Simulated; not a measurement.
Here is a calculation.

File input.yaml:

```yaml
crystal:
  lattice:
    - [0.0, 2.904612, 2.904612]
    - [2.904612, 0.0, 2.904612]
    - [2.904612, 2.904612, 0.0]
  atoms:
    - { symbol: Hg, position: [0.0, 0.0, 0.0] }
    - { symbol: Se, position: [0.5, 0.5, 0.5] }
hamiltonian:
  xc: pbe
  pseudopotentials: { kind: paw }
kpoints:
  mp_grid: { grid: [8, 8, 8] }
scf:
  occupations: { method: gaussian, width: 0.014 }
output:
  forces: true
  stress: true
  eigenvalues: true
```

Potentials or basis: built-in PAW.

The run is started by

```sh
$ dft run input.yaml --threads 2 --pin off --max-ram 5632MiB --backend cpu --events-out ev --progress --plain --runs-dir out
```

Task: What does it give for the pressure?

Result: -0.4 GPa.

Task: What does it give for the band gap on the k mesh?

Result: None (metal or under the smearing width).

Spin-orbit coupling is left out, which matters for the levels of Hg.

Run time: the PBE single point behind this (2 atoms in its input) took 1.4 s (wall time) on 2 threads of Arm Neoverse V1, with a peak memory of 0.32 GiB. The host was shared, and the program was a development build.
